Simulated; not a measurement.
**AgPd under changes of volume**

One of the cells (16.002 Å³/atom); the others are scaled copies at fixed shape and fractional positions:

```
CELL_PARAMETERS angstrom
1.41194 0.81519 4.63436
-1.41194 0.81519 4.63436
0.00000 -1.63037 4.63436
ATOMIC_POSITIONS crystal
Ag 0.00000 0.00000 0.00000
Pd 0.50000 0.50000 0.50000
```

The cell comes from a database or a generator and needn't be the stable form of this composition.

```yaml
Program: an electronic-structure code
Functional: LDA
Potentials_or_basis: all-electron LAPW, scalar-relativistic
Cutoff: 253 eV (chosen from the basis error)
Basis_error_allowed: 0.001 eV/atom
k_mesh: 11 × 11 × 11
Occupations: fermi-dirac, width 0.05 eV
Spin: no spin polarisation
```

| volume (Å³/atom) | energy over the lowest point (meV/atom) | pressure (GPa) |
| --- | --- | --- |
| 15.042 | 0.00 | -0.9 |
| 15.362 | 5.49 | -4.4 |
| 15.682 | 17.51 | -7.5 |
| 16.002 | 35.20 | -10.1 |
| 16.322 | 57.81 | -12.4 |
| 16.642 | 84.68 | -14.4 |
| 16.963 | ? | ? |

Problem. What does the run at 16.963 Å³/atom give?

Solution. Energy over the lowest point 115.21 meV/atom; pressure -16.1 GPa.

Worked out: A Birch-Murnaghan fit of order 3 (a polynomial in V^(-2/3)) to the other rows has its minimum at 14.96 Å³/atom, just outside them, with B0 = V·E''(V) = 182 GPa and B' = 5.5 at fixed shape and positions, which overstates the stiffness. It gives 115.33 meV/atom at 16.963 Å³/atom, against the run's 115.21, and -dE/dV = -16.1 GPa, against -16.1.

Energies are extrapolated to zero smearing.

The runs don't all hold the same shells in valence.

Run times: 7 timed runs behind this (LDA single point; inputs of 2 atoms) took 39 to 64 s of wall time each (median 55 s), on one thread of Intel Xeon at 2.7 GHz. Launch command: `dft run input.yaml --threads 1 --pin off --max-ram 3072MiB --backend cpu --events-out ev --progress --plain --runs-dir out`. The hosts were shared with other jobs. The program was a development build.
